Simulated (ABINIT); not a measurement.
# AlAu2 (I4/mmm) in ABINIT: further runs

Aim: see how the results for AlAu2 move with the level of theory and the settings. Levels: LDA, PBEsol. Tasks: relaxation of cell and atoms.

Program: ABINIT 10.8.3 (patched build). These are calculated values, not measurements. Logs are shortened: lines on timing, memory, paths and dates and some standing lists are left out, and cuts for length are marked. The log counts tension as positive stress, the text compression.

### Step 1. Starting point

Symmetry: I4/mmm, No. 139, tetragonal system. The conventional cell has a = 3.343 Å, b = 3.343 Å, c = 8.798 Å, α = 90.00°, β = 90.00°, γ = 90.00°. Au (site symmetry 4mm) has 5 Al at 2.73 to 3.02 Å and 5 Au at 2.75 to 2.88 Å as nearest neighbours. Around Al (site symmetry 4/mmm) lie 10 Au at 2.73 to 3.02 Å.

The cell comes from a database or a generator and needn't be the stable form of this composition.

### Step 2. Relaxation of cell and atoms, LDA

The input, run.abi:

```
pp_dirpath "./"
pseudos "Au.LDA_PW-JTH.xml, Al.LDA_PW-JTH.xml"

acell 3*1.0
rprim
    -3.1587045711     3.1587045711     8.3130474052
     3.1587045711    -3.1587045711     8.3130474052
     3.1587045711     3.1587045711    -8.3130474052
ntypat 2
znucl 79 13
natom 3
typat 1 1 2
xred
     0.3437272000     0.3437272000     0.0000000000
     0.6562728000     0.6562728000     0.0000000000
     0.0000000000     0.0000000000     0.0000000000
chkprim 0
chksymtnons 0
tolsym 1.0e-6

ecut 544.227725 eV
pawecutdg 40.0
pawovlp -1

kptopt 1
ngkpt 9 9 9
nshiftk 1
shiftk 0.0 0.0 0.0

ixc 7

nband 17
occopt 3
tsmear 0.05 eV

nstep 100
tolvrs 1.0e-9

iomode 3
prtwf 0
prtden 0
prteig 0
prtebands 0

ionmov 2
ntime 60
tolmxf 0.0001
optcell 2
dilatmx 1.08
ecutsm 0.5
```

Potentials or basis: JTH PAW LDA v2.0.

Command:

```bash
$ abinit run.abi > log 2>&1
```

run.abo:

```text
.Version 10.8.3 of ABINIT
 Symmetries : space group I4/m m m (#139); Bravais tI (body-center tetrag.)
================================================================================
 Values of the parameters that define the memory need of the present run
     intxc =       0    ionmov =       2      iscf =      17    lmnmax =      18
     lnmax =       6     mgfft =      45  mpssoang =       3    mqgrid =    3001
     natom =       3  nloc_mem =       2    nspden =       1   nspinor =       1
    nsppol =       1      nsym =      16    n1xccc =       1    ntypat =       2
    occopt =       3   xclevel =       1
       mpw =        1802          nfft =       91125          nkpt =          75
 PAW method is used; the additional fine FFT grid is defined by:
   mgfftf=        60    nfftf =    216000
================================================================================
================================================================================

--------------------------------------------------------------------------------
------------- Echo of variables that govern the present computation ------------
--------------------------------------------------------------------------------
 -outvars: echo values of preprocessed input variables --------
            acell      1.0000000000E+00  1.0000000000E+00  1.0000000000E+00 Bohr
              amu      1.96966540E+02  2.69815390E+01
          chkprim           0
      chksymtnons           0
          dilatmx      1.08000000E+00
             ecut      2.00000000E+01 Hartree
           ecutsm      5.00000000E-01 Hartree
           ionmov           2
                       outvar_i_n : Printing only first  50 k-points.
              ixc           7
                       outvar_i_n : Printing only first  50 k-points.
         kptrlatt        9    0    0      0    9    0      0    0    9
          kptrlen      5.68566823E+01
            natom           3
            nband          17
            ngfft          45      45      45
          ngfftdg          60      60      60
             nkpt          75
            nstep         100
             nsym          16
            ntime          60
           ntypat           2
                       prtocc : prtvol=0, do not print more k-points.
           occopt           3
          optcell           2
        pawecutdg      4.00000000E+01 Hartree
          pawovlp     -1.0000000000E+00
           prtden           0
        prtebands           0
           prteig           0
            prtwf           0
            rprim     -3.1587045711E+00  3.1587045711E+00  8.3130474052E+00
                       3.1587045711E+00 -3.1587045711E+00  8.3130474052E+00
                       3.1587045711E+00  3.1587045711E+00 -8.3130474052E+00
          spgroup         139
           tolmxf      1.00000000E-04
[... 1292 lines left out ...]

 cartesian forces (eV/Angstrom) at end:
    1      0.00000000000000     0.00000000000000     0.00000885145976
    2     -0.00000000000000     0.00000000000000    -0.00000885145976
    3     -0.00000000000000    -0.00000000000000    -0.00000000000000
 frms,max,avg= 4.1726181E-06 8.8514598E-06   0.000E+00  0.000E+00  0.000E+00 e/A
 length scales=  9.353645218913  9.353645218913  9.353645218913 bohr
              =  4.949735885362  4.949735885362  4.949735885362 angstroms
 Fermi (or HOMO) energy (hartree) =   0.34789   Average Vxc (hartree)=  -0.42649
 Eigenvalues (hartree) for nkpt=  75  k points:
 kpt#   1, nband= 17, wtk=  0.00137, kpt=  0.0000  0.0000  0.0000 (reduced coord)
  -0.07332    0.08481    0.10204    0.13764    0.14917    0.15322    0.16091    0.16091
   0.16222    0.16222    0.21303    0.29433    0.38153    0.56565    0.56565    0.59771
   0.59771
      occupation numbers for kpt#   1
   2.00000    2.00000    2.00000    2.00000    2.00000    2.00000    2.00000    2.00000
   2.00000    2.00000    2.00000    2.00000    0.00000    0.00000    0.00000    0.00000
   0.00000
 prteigrs : prtvol=0 or 1, do not print more k-points.

--- !EnergyTerms
iteration_state     : {dtset: 1, itime: 11, icycle: 1, }
comment             : Components of total free energy in Hartree
kinetic             :  1.89778409683576E+01
hartree             :  1.05565453339979E+01
xc                  : -7.18788834840528E+00
Ewald energy        : -7.05105253654731E+01
psp_core            :  4.98077594819356E+00
local_psp           : -3.31591357747958E+01
PAW spherical_terms :  5.51839442730586E+00
internal            : -7.08239928108192E+01
'-kT*entropy'       : -2.21747346533515E-04
total_energy        : -7.08242145581657E+01
total_energy_eV     : -1.92722505791048E+03
...

--- !EnergyTermsDC
iteration_state     : {dtset: 1, itime: 11, icycle: 1, }
comment             : '"Double-counting" decomposition of free energy'
band_energy         :  3.87996589419349E+00
Ewald energy        : -7.05105253654731E+01
psp_core            :  4.98077594819356E+00
xc_dc               : -9.33914478681227E+00
PAW spherical_terms :  1.64954669122782E-01
internal            : -7.08239736407756E+01
'-kT*entropy'       : -2.21747346533515E-04
total_energy_dc     : -7.08241953881221E+01
total_energy_dc_eV  : -1.92722453626702E+03
...

--- !EnergyTermsWithPAWCore
iteration_state     : {dtset: 1, itime: 11, icycle: 1, }
comment             : 'Components of total free energy, including PAW core contributions'
Total energy        : -3.82450195166622E+04
Total energy DC     : -3.82450194974921E+04
Total energy (eV)   : -1.04069999805298E+06
Total energy DC (eV): -1.04069999753133E+06
...

 rms coord change=  2.3428E-04   atom, delta coord (reduced):
     1        0.000351424144      0.000351424144      0.000000000000
     2       -0.000351424144     -0.000351424144     -0.000000000000
     3       -0.000000000000      0.000000000000     -0.000000000000

 Cartesian components of stress tensor (hartree/bohr^3)
  sigma(1 1)= -6.81345660E-07  sigma(3 2)=  0.00000000E+00
  sigma(2 2)= -6.81345660E-07  sigma(3 1)=  0.00000000E+00
  sigma(3 3)= -3.94456378E-07  sigma(2 1)=  0.00000000E+00

-Cartesian components of stress tensor (GPa)         [Pressure=  1.7232E-02 GPa]
- sigma(1 1)= -2.00458814E-02  sigma(3 2)=  0.00000000E+00
- sigma(2 2)= -2.00458814E-02  sigma(3 1)=  0.00000000E+00
- sigma(3 3)= -1.16053073E-02  sigma(2 1)=  0.00000000E+00

== END DATASET(S) ==============================================================
================================================================================

 -outvars: echo values of variables after computation  --------
            acell      9.3536452189E+00  9.3536452189E+00  9.3536452189E+00 Bohr
           etotal     -7.0824195388E+01
            fcart      7.9758285834E-24  1.6799088451E-23  1.7213348650E-07
                      -7.9758285834E-24  2.7317210885E-23 -1.7213348650E-07
                      -0.0000000000E+00 -4.4116299336E-23 -1.7646519734E-23
            rprim     -3.3195539737E-01  3.3195539737E-01  8.8295596058E-01
                       3.3195539737E-01 -3.3195539737E-01  8.8295596058E-01
                       3.3195539737E-01  3.3195539737E-01 -8.8295596058E-01
           strten     -6.8134566014E-07 -6.8134566015E-07 -3.9445637801E-07
                       0.0000000000E+00  0.0000000000E+00  0.0000000000E+00
           xangst     -5.7339683660E-17  3.6289812838E-17  3.0075216144E+00
                      -2.0195707834E-19 -4.1249370500E-17  5.7332759922E+00
                       6.8205851800E-20 -3.1849608591E-19  1.4786603024E-19
             xred      3.4407862414E-01  3.4407862414E-01 -6.4055684894E-18
                       6.5592137586E-01  6.5592137586E-01 -1.2613821720E-17
                      -8.0002996746E-20  3.7672107672E-20 -7.6164421642E-20
 Calculation completed.
```

Wall time 24 min (1 thread of Arm Neoverse V2, shared host); peak memory 0.24 GiB.

Results:

| Quantity | Value |
| --- | --- |
| Free energy | -1927.2245 eV |
| Relaxed volume | 15.73 Å³/atom |
| Relaxed cell | a = 4.950 Å, b = 4.950 Å, c = 4.950 Å, α = 141.22°, β = 141.22°, γ = 56.00° |
| Space group after relaxing (to 0.05 Å) | I4/mmm (No. 139) |
| Energy gained by relaxing | 13.0 meV/atom |
| Ionic steps | 11 |
| Pressure after relaxing | 0.0 GPa |
| Band gap on the k mesh | none (metal or under the smearing width) |
| Valence electrons inside the program's atomic spheres | Au 9.63; Al 0.72 |

Step by step:
```tsv
step	energy change (eV)	largest force (eV/Å)	pressure (GPa)	volume (Å³)
1	0.0000	0.0225	-6.10	49.16
2	-0.0272	0.0122	-3.39	48.25
3	-0.0381	0.0342	0.26	47.17
4	-0.0383	0.0185	0.01	47.23
5	-0.0385	0.0116	-0.14	47.26
6	-0.0387	0.0345	-0.11	47.25
7	-0.0387	0.0412	-0.03	47.22
8	-0.0388	0.0379	0.06	47.19
9	-0.0389	0.0231	0.11	47.17
10	-0.0389	0.0060	0.07	47.18
11	-0.0389	0.0000	0.02	47.20
```

Final structure:
```
CELL_PARAMETERS angstrom
-1.64309 1.64309 4.37040
1.64309 -1.64309 4.37040
1.64309 1.64309 -4.37040
ATOMIC_POSITIONS crystal
Au 0.34408 0.34408 0.00000
Au 0.65592 0.65592 0.00000
Al 0.00000 0.00000 0.00000
```

The run has no spin-orbit coupling, so splittings on Au are missing.

### Step 3. Relaxation of cell and atoms, PBEsol

Changes to run.abi since step 2:

```diff
@@ -1,3 +1,3 @@
 pp_dirpath "./"
-pseudos "Au.LDA_PW-JTH.xml, Al.LDA_PW-JTH.xml"
+pseudos "Au.GGA_PBE-JTH.xml, Al.GGA_PBE-JTH.xml"
 
@@ -22,2 +22,3 @@
 pawecutdg 40.0
+pawxcdev 0
 pawovlp -1
@@ -29,3 +30,3 @@
 
-ixc 7
+ixc -116133
```

Potentials or basis: JTH PAW PBE v2.0.

Command:

```bash
$ abinit run.abi > log 2>&1
```

Wall time 19 min (1 thread of Arm Neoverse V2, shared host); peak memory 0.26 GiB.

It converged, with:

```yaml
Free_energy: -1919.5581 eV
Relaxed_volume: 16.16 Å³/atom
Relaxed_cell: a = 4.996 Å, b = 4.996 Å, c = 4.996 Å, α = 141.25°, β = 141.25°, γ = 55.96°
Space_group_after_relaxing_to_0.05_Å: I4/mmm (No. 139)
Energy_gained_by_relaxing: 1.7 meV/atom
Ionic_steps: 9
Pressure_after_relaxing: 0.0 GPa
Band_gap_on_the_k_mesh: none (metal or under the smearing width)
Valence_electrons_inside_the_program's_atomic_spheres: Au 9.58; Al 0.69
```

Step by step:
| step | energy change (eV) | largest force (eV/Å) | pressure (GPa) | volume (Å³) |
| --- | --- | --- | --- | --- |
| 1 | 0.0000 | 0.0267 | -1.99 | 49.16 |
| 2 | -0.0030 | 0.0266 | -1.09 | 48.86 |
| 3 | -0.0045 | 0.0127 | 0.08 | 48.48 |
| 4 | -0.0046 | 0.0034 | 0.09 | 48.48 |
| 5 | -0.0048 | 0.0388 | 0.01 | 48.48 |
| 6 | -0.0049 | 0.0392 | -0.01 | 48.48 |
| 7 | -0.0050 | 0.0221 | -0.03 | 48.48 |
| 8 | -0.0050 | 0.0074 | -0.02 | 48.48 |
| 9 | -0.0050 | 0.0004 | 0.00 | 48.48 |

Final structure:
```
Au Al
1.0
    -1.65740    1.65740    4.41187
     1.65740   -1.65740    4.41187
     1.65740    1.65740   -4.41187
Au Al
2 1
Direct
  0.34404 0.34404 0.00000
  0.65596 0.65596 0.00000
  0.00000 0.00000 0.00000
```

Levels at points of the mesh, in eV from the Fermi level:
```
           k point  band 10  band 11  band 12  band 13  band 14  band 15
(0.00, 0.00, 0.00)    -4.94    -3.62    -1.41     0.85     5.83     5.83
```

Caveat: the PAW data sets were made with another functional, which shifts forces and pressure a little. The run has no spin-orbit coupling, so splittings on Au are missing.
